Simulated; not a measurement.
**Density of states of Ag$_{2}$O**

```xyz
3
Lattice="3.2155 0.0000 0.0000 -1.6077 2.7847 0.0000 0.0000 0.0000 4.9885" Properties=species:S:1:pos:R:3 pbc="T T T"
Ag    1.6077    0.9282    1.4336
Ag    0.0000    1.8565    3.5549
O     0.0000    0.0000    0.0000
```

The cell is the one relaxed in the Materials Project (mp-7711), not relaxed further here; entries there can be hypothetical.

Method: DFT, r2SCAN, all-electron LAPW, scalar-relativistic.

Numerical set-up: a Γ-centred 13×13×7 k mesh, Fermi–Dirac smearing of 0.03 eV, basis error target 1 meV/atom, no spin polarisation.

States per eV and cell, averaged over 0.4 eV, from -5.8 to 6.8 eV, with energies (bin centres) from the Fermi level; empty bins are left out. The partial columns, the largest 4 alone, are projections on Löwdin-orthogonalised atomic shells (those that the program's projection atoms carry: the occupied ones and, for some elements, an empty d or f shell; other empty shells have no column), summed over atoms of an element. Weights on diffuse s and p shells depend on that basis and aren't pure angular character.

```tsv
E (eV)	total	Ag 4d	O 2p	Ag 5s	O 2s
-5.7	0.26	0.08	0.09	0.10	0.00
-5.3	4.60	2.35	1.57	0.65	0.01
-4.9	5.01	2.96	1.79	0.23	0.00
-4.5	5.97	4.59	1.24	0.11	0.01
-4.1	7.06	6.42	0.42	0.14	0.02
-3.7	4.79	4.24	0.22	0.25	0.02
-3.3	4.74	4.27	0.23	0.20	0.01
-2.9	7.51	6.99	0.32	0.14	0.03
-2.5	10.89	10.32	0.41	0.10	0.04
-2.1	1.53	1.11	0.28	0.11	0.02
-1.7	3.46	1.86	1.23	0.27	0.04
-1.3	2.82	1.25	1.21	0.24	0.04
-0.9	1.68	0.63	0.88	0.10	0.01
-0.5	3.01	1.08	1.72	0.11	0.01
-0.1	2.20	0.76	1.30	0.07	0.01
0.3	0.58	0.16	0.29	0.09	0.01
0.7	0.37	0.07	0.14	0.12	0.01
1.1	0.38	0.07	0.13	0.15	0.01
1.5	0.42	0.07	0.12	0.18	0.01
1.9	0.46	0.07	0.12	0.22	0.01
2.3	0.51	0.07	0.10	0.26	0.00
2.7	0.62	0.07	0.09	0.35	0.01
3.1	0.62	0.06	0.06	0.37	0.01
3.5	0.35	0.03	0.03	0.22	0.01
3.9	0.28	0.02	0.03	0.17	0.01
4.3	0.36	0.02	0.04	0.21	0.01
4.7	0.45	0.02	0.04	0.22	0.01
5.1	0.78	0.03	0.06	0.33	0.01
5.5	0.82	0.02	0.06	0.34	0.01
5.9	0.85	0.02	0.06	0.35	0.01
6.3	0.69	0.01	0.04	0.30	0.01
6.7	0.50	0.01	0.03	0.22	0.01
```

Question: Where is the centre of the filled Ag 4d states between -14 eV and the top of the filled states?

Answer: -3.24 eV from the Fermi level.

Cost: the run behind this (3 atoms in its input) needed 57 s on one thread (processor not recorded). The command was `dft run input.yaml --threads 1 --pin off --max-ram 4096MiB --backend cpu --events-out ev --progress --plain --runs-dir out`. The program was a development build.
